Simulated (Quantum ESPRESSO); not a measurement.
# Nb3Si (Pm-3m) in Quantum ESPRESSO: notebook

Runs on Nb3Si. Level: LDA. Tasks: single point, equation of state.

Everything below comes from runs of Quantum ESPRESSO 7.5. Logs are shortened: lines on timing, memory, paths and dates and some standing lists are left out, and cuts for length are marked.

## 1. The structure

The structure is cubic, space group Pm-3m (No. 221). The conventional cell has a = 4.220 Å, b = 4.220 Å, c = 4.220 Å, α = 90.00°, β = 90.00°, γ = 90.00°. Around Nb (site symmetry 4/mmm) lie 8 Nb at 2.98 Å and 4 Si at 2.98 Å. Around Si (site symmetry m-3m) lie 12 Nb at 2.98 Å.

## 2. Single point, LDA, 17.66 Å³/atom

The input, pw.in:

```
&CONTROL
  calculation = 'scf'
  prefix = 'pwscf'
  outdir = './tmp'
  pseudo_dir = './pseudo'
  tstress = .true.
  disk_io = 'nowf'
/
&SYSTEM
  ibrav = 0
  nat = 4
  ntyp = 2
  ecutwfc = 45
  ecutrho = 360
  nbnd = 30
  occupations = 'smearing'
  smearing = 'fd'
  degauss = 0.00367493
/
&ELECTRONS
  conv_thr = 8d-10
  electron_maxstep = 120
  mixing_beta = 0.5
/
ATOMIC_SPECIES
Nb    92.9064 nb_lda_v1.uspp.F.UPF
Si    28.0850 si_lda_v1.uspp.F.UPF
CELL_PARAMETERS angstrom
   4.1338533788    0.0000000000    0.0000000000
   0.0000000000    4.1338533788    0.0000000000
   0.0000000000    0.0000000000    4.1338533788
ATOMIC_POSITIONS crystal
Nb     0.5000000000    0.5000000000    0.0000000000
Nb     0.5000000000    0.0000000000    0.5000000000
Nb     0.0000000000    0.5000000000    0.5000000000
Si     0.0000000000    0.0000000000    0.0000000000
K_POINTS automatic
6 6 6 0 0 0
```

Potentials or basis: GBRV 1.5 LDA.

Started as:

```
$ OMP_NUM_THREADS=1 mpirun -n 2 pw.x -nk 2 -in pw.in > pw.out
```

pw.out:

```text
This program is part of the open-source Quantum ESPRESSO suite
     for quantum simulation of materials; please cite
         "P. Giannozzi et al., J. Phys.:Condens. Matter 21 395502 (2009);
         "P. Giannozzi et al., J. Phys.:Condens. Matter 29 465901 (2017);
         "P. Giannozzi et al., J. Chem. Phys. 152 154105 (2020);
     in publications or presentations arising from this work. More details at

     Message from routine setup:
     using ibrav=0 with symmetry is DISCOURAGED, use correct ibrav instead

     K-points division:     npool     =       2
     Subspace diagonalization in iterative solution of the eigenvalue problem:
     a serial algorithm will be used

     G-vector sticks info
     --------------------
     sticks:   dense  smooth     PW     G-vecs:    dense   smooth      PW
     Sum        1749     877    261                54963    19549    3239

     Using Slab Decomposition

     bravais-lattice index     =            0
     lattice parameter (alat)  =       7.8119  a.u.
     unit-cell volume          =     476.7183 (a.u.)^3
     number of atoms/cell      =            4
     number of atomic types    =            2
     number of electrons       =        43.00
     number of Kohn-Sham states=           30
     kinetic-energy cutoff     =      45.0000  Ry
     charge density cutoff     =     360.0000  Ry
     scf convergence threshold =      8.0E-10
     mixing beta               =       0.5000
     number of iterations used =            8  plain     mixing
     Exchange-correlation= SLA  PZ   NOGX NOGC
                           (   1   1   0   0   0   0   0)

     celldm(1)=   7.811851  celldm(2)=   0.000000  celldm(3)=   0.000000
     celldm(4)=   0.000000  celldm(5)=   0.000000  celldm(6)=   0.000000

     crystal axes: (cart. coord. in units of alat)
               a(1) = (   1.000000   0.000000   0.000000 )
               a(2) = (   0.000000   1.000000   0.000000 )
               a(3) = (   0.000000   0.000000   1.000000 )

     reciprocal axes: (cart. coord. in units 2 pi/alat)
               b(1) = (  1.000000  0.000000  0.000000 )
               b(2) = (  0.000000  1.000000  0.000000 )
               b(3) = (  0.000000  0.000000  1.000000 )

     PseudoPot. # 1 for Nb read from file:
     nb_lda_v1.uspp.F.UPF
     Pseudo is Ultrasoft + core correction, Zval = 13.0
     Generated by new atomic code, or converted to UPF format
     Using radial grid of  887 points,  6 beta functions with:
                l(1) =   0
                l(2) =   0
                l(3) =   1
                l(4) =   1
                l(5) =   2
                l(6) =   2
     Q(r) pseudized with  6 coefficients,  rinner =    1.000   1.000   1.000
                                                       1.000   1.000

     PseudoPot. # 2 for Si read from file:
     si_lda_v1.uspp.F.UPF
     Pseudo is Ultrasoft + core correction, Zval =  4.0
     Generated by new atomic code, or converted to UPF format
     Using radial grid of  899 points,  6 beta functions with:
                l(1) =   0
                l(2) =   0
                l(3) =   1
                l(4) =   1
                l(5) =   2
                l(6) =   2
     Q(r) pseudized with  8 coefficients,  rinner =    0.900   0.900   0.900
                                                       0.900   0.900

     atomic species   valence    mass     pseudopotential
     Nb               13.00    92.90640     Nb( 1.00)
     Si                4.00    28.08500     Si( 1.00)

     48 Sym. Ops., with inversion, found

   Cartesian axes

     site n.     atom                  positions (alat units)
         1        Nb     tau(   1) = (   0.5000000   0.5000000   0.0000000  )
         2        Nb     tau(   2) = (   0.5000000   0.0000000   0.5000000  )
         3        Nb     tau(   3) = (   0.0000000   0.5000000   0.5000000  )
         4        Si     tau(   4) = (   0.0000000   0.0000000   0.0000000  )

     number of k points=    20  Fermi-Dirac smearing, width (Ry)=  0.0037
                       cart. coord. in units 2pi/alat
        k(    1) = (   0.0000000   0.0000000   0.0000000), wk =   0.0092593
        k(    2) = (   0.0000000   0.0000000   0.1666667), wk =   0.0555556
        k(    3) = (   0.0000000   0.0000000   0.3333333), wk =   0.0555556
        k(    4) = (   0.0000000   0.0000000  -0.5000000), wk =   0.0277778
        k(    5) = (   0.0000000   0.1666667   0.1666667), wk =   0.1111111
        k(    6) = (   0.0000000   0.1666667   0.3333333), wk =   0.2222222
[... 12 lines left out ...]
        k(   19) = (   0.3333333  -0.5000000  -0.5000000), wk =   0.0555556
        k(   20) = (  -0.5000000  -0.5000000  -0.5000000), wk =   0.0092593

     Dense  grid:    54963 G-vectors     FFT dimensions: (  48,  48,  48)

     Smooth grid:    19549 G-vectors     FFT dimensions: (  36,  36,  36)

     Initial potential from superposition of free atoms

     starting charge      42.9929, renormalised to      43.0000
     Starting wfcs are   43 randomized atomic wfcs

     Self-consistent Calculation

     iteration #  1     ecut=    45.00 Ry     beta= 0.50
     Davidson diagonalization with overlap
     ethr =  1.00E-02,  avg # of iterations =  2.0

     Threshold (ethr) on eigenvalues was too large:
     Diagonalizing with lowered threshold

     Davidson diagonalization with overlap
     ethr =  8.16E-04,  avg # of iterations =  1.3

     total energy              =    -363.88453512 Ry
     estimated scf accuracy    <       0.37248653 Ry

     iteration #  2     ecut=    45.00 Ry     beta= 0.50
     Davidson diagonalization with overlap
     ethr =  8.66E-04,  avg # of iterations =  2.4

     total energy              =    -363.94589687 Ry
     estimated scf accuracy    <       0.06300494 Ry

     iteration #  3     ecut=    45.00 Ry     beta= 0.50
     Davidson diagonalization with overlap
     ethr =  1.47E-04,  avg # of iterations =  2.0

     total energy              =    -363.95984467 Ry
     estimated scf accuracy    <       0.00859534 Ry
[... 26 lines left out ...]
     total energy              =    -363.96078914 Ry
     estimated scf accuracy    <       0.00000002 Ry

     iteration #  8     ecut=    45.00 Ry     beta= 0.50
     Davidson diagonalization with overlap
     ethr =  4.29E-11,  avg # of iterations =  3.4

     total energy              =    -363.96078914 Ry
     estimated scf accuracy    <          2.6E-09 Ry

     iteration #  9     ecut=    45.00 Ry     beta= 0.50
     Davidson diagonalization with overlap
     ethr =  6.12E-12,  avg # of iterations =  2.5

     End of self-consistent calculation

          k = 0.0000 0.0000 0.0000 (  2469 PWs)   bands (ev):

   -38.8594 -38.6118 -38.6118 -15.3485 -15.3485 -15.3485 -14.7809 -14.7809
   -14.7809 -14.3829 -14.3829 -14.3829   6.3693  11.0560  12.7119  12.7119
    13.0406  13.0406  13.0406  15.4107  15.4107  15.4107  17.1638  17.1638
    17.1638  19.3450  19.3450  19.5933  20.6654  21.3924

          k = 0.0000 0.0000 0.1667 (  2449 PWs)   bands (ev):

   -38.8449 -38.6265 -38.6116 -15.3128 -15.3128 -15.2950 -14.7944 -14.7944
   -14.7870 -14.4549 -14.4091 -14.4091   6.6241  11.3153  12.3235  13.0398
    13.0531  13.0531  13.1704  15.1939  15.1939  15.2492  16.8648  17.8290
    17.8290  18.8608  19.3555  20.1496  20.1901  20.4154

          k = 0.0000 0.0000 0.3333 (  2445 PWs)   bands (ev):

   -38.8073 -38.6644 -38.6112 -15.2253 -15.2253 -15.1464 -14.8380 -14.8380
   -14.7993 -14.6403 -14.4609 -14.4609   7.2773  11.0746  12.1870  12.9868
    12.9868  13.4929  13.8926  15.3329  15.3329  15.5495  16.2316  17.7059
    18.0192  18.0192  18.6962  19.5729  19.6289  20.1759
[... 31 lines left out ...]
   -38.7638 -38.6733 -38.6447 -15.2996 -15.1145 -15.0859 -14.9644 -14.8510
   -14.8029 -14.5984 -14.5786 -14.3898   7.8563  11.4934  11.9278  12.5467
    13.1638  14.1052  14.3823  14.7754  14.9881  16.2486  16.7702  17.0744
    17.5725  18.0037  18.0462  18.6270  19.3674  20.4711

          k = 0.0000 0.3333-0.5000 (  2428 PWs)   bands (ev):

   -38.7353 -38.6939 -38.6522 -15.2631 -15.2135 -15.0054 -14.8970 -14.8758
   -14.8748 -14.6588 -14.5145 -14.3989   8.1078  11.2771  11.9400  12.4406
    13.6287  14.3314  14.5131  14.6414  15.7694  15.7814  16.4027  16.6816
    17.5683  17.7400  18.2112  18.2827  18.9432  20.2960

          k = 0.0000-0.5000-0.5000 (  2464 PWs)   bands (ev):

   -38.6938 -38.6936 -38.6936 -15.3177 -15.2267 -14.8965 -14.8965 -14.8742
   -14.8742 -14.7944 -14.4603 -14.3736   8.2439  11.6468  11.6468  12.3050
    14.2944  14.3953  14.3953  14.6166  15.7893  15.7893  16.6560  17.0224
    17.0224  17.0907  17.5254  18.3163  18.4690  21.2478

          k = 0.1667 0.1667 0.1667 (  2448 PWs)   bands (ev):

   -38.8182 -38.6322 -38.6322 -15.3756 -15.1760 -15.1760 -14.8538 -14.8538
   -14.7022 -14.6752 -14.4033 -14.4033   7.0689  11.6145  12.4608  12.6557
    12.6557  13.5546  13.5546  14.5191  15.5670  15.5670  17.3952  17.6195
    17.6195  18.5113  18.5113  18.9506  20.2184  20.2184

          k = 0.1667 0.1667 0.3333 (  2432 PWs)   bands (ev):

   -38.7845 -38.6658 -38.6317 -15.3491 -15.1182 -15.0940 -14.9314 -14.8746
   -14.7646 -14.6580 -14.4423 -14.4309   7.5798  11.2848  12.2062  12.7686
    13.0491  13.8949  13.9798  14.8250  15.4452  15.5353  16.9409  17.3417
    17.5814  18.2250  18.2895  18.5661  20.0439  20.4351
[... 10 lines left out ...]
   -38.7559 -38.6730 -38.6522 -15.3803 -15.1855 -15.0813 -15.0081 -14.8378
   -14.7385 -14.5723 -14.4893 -14.3935   7.8560  11.2959  12.1574  12.8985
    13.2637  13.9321  14.4330  14.8308  15.1498  15.5721  17.2362  17.2629
    17.4572  17.6195  17.9783  18.3929  19.8515  20.3518

          k = 0.1667 0.3333-0.5000 (  2430 PWs)   bands (ev):

   -38.7295 -38.6936 -38.6576 -15.3544 -15.2621 -15.0977 -15.0408 -14.8126
   -14.6742 -14.5411 -14.5138 -14.4018   8.0027  11.4673  11.8276  12.9509
    13.5251  14.1463  14.3969  14.9019  15.3305  15.4788  16.9400  16.9738
    17.5292  17.6327  18.0009  18.3936  19.5721  20.0161

          k = 0.1667-0.5000-0.5000 (  2432 PWs)   bands (ev):

   -38.6935 -38.6933 -38.6933 -15.3725 -15.3161 -15.0986 -15.0986 -14.6719
   -14.6719 -14.6425 -14.4599 -14.3731   8.0396  11.8521  11.8521  12.6773
    13.5124  14.2027  14.2027  15.3490  15.6380  15.6380  16.4771  17.1048
    17.3553  17.3553  17.6383  18.3344  19.1428  20.2301

          k = 0.3333 0.3333 0.3333 (  2419 PWs)   bands (ev):

   -38.7348 -38.6725 -38.6725 -15.4752 -15.1995 -15.1995 -15.1772 -14.6411
   -14.6411 -14.5413 -14.4074 -14.4074   7.8257  11.3884  12.7439  12.7439
    13.5044  13.9584  13.9584  15.3176  15.3176  15.4748  16.5394  17.3788
    17.3788  17.6864  18.1778  18.1778  20.0138  20.0140

          k = 0.3333 0.3333-0.5000 (  2416 PWs)   bands (ev):

   -38.7138 -38.6930 -38.6723 -15.5016 -15.2679 -15.2440 -15.1932 -14.6191
   -14.5279 -14.5044 -14.4238 -14.4097   7.7970  11.9243  12.0472  13.3316
    13.5040  13.6835  13.9375  15.4150  15.4417  15.8132  16.2171  17.1724
    17.3938  17.9911  18.0013  18.2327  19.4972  19.9946

          k = 0.3333-0.5000-0.5000 (  2408 PWs)   bands (ev):

   -38.6928 -38.6928 -38.6928 -15.5551 -15.3129 -15.2543 -15.2543 -14.5160
   -14.5160 -14.4593 -14.4481 -14.3721   7.6976  12.3176  12.3176  12.8243
    13.4074  13.8810  13.8810  15.5954  15.5954  15.8417  16.2585  17.2942
    17.2942  17.6881  17.8716  18.0895  19.1752  20.2491

          k =-0.5000-0.5000-0.5000 (  2440 PWs)   bands (ev):

   -38.6925 -38.6925 -38.6925 -15.6257 -15.3114 -15.3114 -15.3114 -14.4589
   -14.4589 -14.4589 -14.3717 -14.3717   7.5496  12.5747  12.5747  12.5747
    13.7890  13.7890  13.7890  15.6139  15.6139  15.6139  16.9663  16.9663
    16.9663  17.5969  17.9771  17.9771  18.7311  20.7409

     the Fermi energy is    15.6968 ev

!    total energy              =    -363.96078914 Ry
     estimated scf accuracy    <          4.2E-10 Ry
     smearing contrib. (-TS)   =      -0.00304691 Ry
     internal energy E=F+TS    =    -363.95774223 Ry

     The total energy is F=E-TS. E is the sum of the following terms:
     one-electron contribution =     -72.58972717 Ry
     hartree contribution      =      56.68856222 Ry
     xc contribution           =     -59.22231611 Ry
     ewald contribution        =    -288.83426117 Ry

     convergence has been achieved in   9 iterations

     Computing stress (Cartesian axis) and pressure

          total   stress  (Ry/bohr**3)                   (kbar)     P=     -161.26
  -0.00109625   0.00000000   0.00000000         -161.26        0.00        0.00
   0.00000000  -0.00109625   0.00000000            0.00     -161.26        0.00
   0.00000000   0.00000000  -0.00109625            0.00        0.00     -161.26

=------------------------------------------------------------------------------=
   JOB DONE.
=------------------------------------------------------------------------------=
```

It took 19 s on 2 MPI ranks of Arm Neoverse V1, shared host; peak memory 0.32 GiB.

Results:

```yaml
Free_energy: -4951.9388 eV
Pressure: -16.1 GPa
Band_gap_on_the_k_mesh: none (metal or under the smearing width)
```

## 3. Single point, LDA, 18.04 Å³/atom

pw.in: that of step 2 with these lines changed.

```diff
@@ -28,5 +28,5 @@
 CELL_PARAMETERS angstrom
-   4.1338533788    0.0000000000    0.0000000000
-   0.0000000000    4.1338533788    0.0000000000
-   0.0000000000    0.0000000000    4.1338533788
+   4.1629659815    0.0000000000    0.0000000000
+   0.0000000000    4.1629659815    0.0000000000
+   0.0000000000    0.0000000000    4.1629659815
 ATOMIC_POSITIONS crystal
```

Potentials or basis: GBRV 1.5 LDA.

Started as:

```
$ OMP_NUM_THREADS=1 mpirun -n 2 pw.x -nk 2 -in pw.in > pw.out
```

Wall time 19 s (2 MPI ranks of Arm Neoverse V1, shared host); peak memory 0.32 GiB.

The run converged. Its results:

| Item | Value |
| --- | --- |
| Free energy | -4951.7772 eV |
| Pressure | -18.8 GPa |
| Band gap on the k mesh | none (metal or under the smearing width) |

## 4. Single point, LDA, 18.41 Å³/atom

pw.in: that of step 3 with these lines changed.

```diff
@@ -28,5 +28,5 @@
 CELL_PARAMETERS angstrom
-   4.1629659815    0.0000000000    0.0000000000
-   0.0000000000    4.1629659815    0.0000000000
-   0.0000000000    0.0000000000    4.1629659815
+   4.1916769990    0.0000000000    0.0000000000
+   0.0000000000    4.1916769990    0.0000000000
+   0.0000000000    0.0000000000    4.1916769990
 ATOMIC_POSITIONS crystal
```

Started as:

```
$ OMP_NUM_THREADS=1 mpirun -n 2 pw.x -nk 2 -in pw.in > pw.out
```

Run time: 18 s. Hardware: 2 MPI ranks of Arm Neoverse V1, shared host; peak memory 0.32 GiB.

It converged, with:

```yaml
Free_energy: -4951.5925 eV
Pressure: -21.1 GPa
Band_gap_on_the_k_mesh: none (metal or under the smearing width)
```

## 5. Single point, LDA, 18.79 Å³/atom

pw.in: that of step 4 with these lines changed.

```diff
@@ -28,5 +28,5 @@
 CELL_PARAMETERS angstrom
-   4.1916769990    0.0000000000    0.0000000000
-   0.0000000000    4.1916769990    0.0000000000
-   0.0000000000    0.0000000000    4.1916769990
+   4.2200000000    0.0000000000    0.0000000000
+   0.0000000000    4.2200000000    0.0000000000
+   0.0000000000    0.0000000000    4.2200000000
 ATOMIC_POSITIONS crystal
```

Started as:

```
$ OMP_NUM_THREADS=1 mpirun -n 2 pw.x -nk 2 -in pw.in > pw.out
```

Run time: 19 s. Hardware: 2 MPI ranks of Arm Neoverse V1, shared host; peak memory 0.34 GiB.

It converged, with:

```
Free energy            : -4951.3868 eV
Pressure               : -23.1 GPa
Band gap on the k mesh : none (metal or under the smearing width)
```

## 6. Single point, LDA, 19.16 Å³/atom

pw.in: that of step 5 with these lines changed.

```diff
@@ -28,5 +28,5 @@
 CELL_PARAMETERS angstrom
-   4.2200000000    0.0000000000    0.0000000000
-   0.0000000000    4.2200000000    0.0000000000
-   0.0000000000    0.0000000000    4.2200000000
+   4.2479478343    0.0000000000    0.0000000000
+   0.0000000000    4.2479478343    0.0000000000
+   0.0000000000    0.0000000000    4.2479478343
 ATOMIC_POSITIONS crystal
```

Potentials or basis: GBRV 1.5 LDA.

Started as:

```
$ OMP_NUM_THREADS=1 mpirun -n 2 pw.x -nk 2 -in pw.in > pw.out
```

Wall time 20 s (2 MPI ranks of Arm Neoverse V1, shared host); peak memory 0.34 GiB.

It converged, with:

| Quantity | Value |
| --- | --- |
| Free energy | -4951.1631 eV |
| Pressure | -25.0 GPa |
| Band gap on the k mesh | none (metal or under the smearing width) |

## 7. Single point, LDA, 19.54 Å³/atom

pw.in: that of step 6 with these lines changed.

```diff
@@ -28,5 +28,5 @@
 CELL_PARAMETERS angstrom
-   4.2479478343    0.0000000000    0.0000000000
-   0.0000000000    4.2479478343    0.0000000000
-   0.0000000000    0.0000000000    4.2479478343
+   4.2755326841    0.0000000000    0.0000000000
+   0.0000000000    4.2755326841    0.0000000000
+   0.0000000000    0.0000000000    4.2755326841
 ATOMIC_POSITIONS crystal
```

Started as:

```
$ OMP_NUM_THREADS=1 mpirun -n 2 pw.x -nk 2 -in pw.in > pw.out
```

It took 20 s on 2 MPI ranks of Arm Neoverse V1, shared host; peak memory 0.34 GiB.

It converged, with:

- Free energy: -4950.9235 eV
- Pressure: -26.6 GPa
- Band gap on the k mesh: none (metal or under the smearing width)

## 8. Single point, LDA, 19.92 Å³/atom

pw.in: that of step 7 with these lines changed.

```diff
@@ -28,5 +28,5 @@
 CELL_PARAMETERS angstrom
-   4.2755326841    0.0000000000    0.0000000000
-   0.0000000000    4.2755326841    0.0000000000
-   0.0000000000    0.0000000000    4.2755326841
+   4.3027661106    0.0000000000    0.0000000000
+   0.0000000000    4.3027661106    0.0000000000
+   0.0000000000    0.0000000000    4.3027661106
 ATOMIC_POSITIONS crystal
```

Started as:

```
$ OMP_NUM_THREADS=1 mpirun -n 2 pw.x -nk 2 -in pw.in > pw.out
```

Wall time 20 s (2 MPI ranks of Arm Neoverse V1, shared host); peak memory 0.36 GiB.

The run converged. Its results:

- Free energy: -4950.6695 eV
- Pressure: -28.0 GPa
- Band gap on the k mesh: none (metal or under the smearing width)

## 9. Equation of state, LDA

Potentials or basis: GBRV 1.5 LDA.

No new run: the results of the series are fitted here.

What came out:

```
Equilibrium volume : 16.05 Å³/atom (rough: see the caveat)
Bulk modulus       : 203 GPa (rough)
```

Energy against volume, from the lowest point:
| volume (Å³/atom) | energy (meV/atom) |
| --- | --- |
| 17.661 | 0.00 |
| 18.036 | 40.39 |
| 18.412 | 86.59 |
| 18.788 | 138.01 |
| 19.164 | 193.92 |
| 19.539 | 253.84 |
| 19.915 | 317.33 |

Caveat: the minimum lies near or beyond the end of the volumes run.

## 10. For comparison

An earlier run on the cell as given: functional PBE; potentials or basis SSSP 1.3 efficiency PBE; cutoff 748 eV; density cutoff 5987 eV; k mesh 6 × 6 × 6; occupations fermi-dirac, width 0.05 eV; no spin polarisation.

* Pressure: -15.5 GPa
* Band gap on the k mesh: none (metal or under the smearing width)
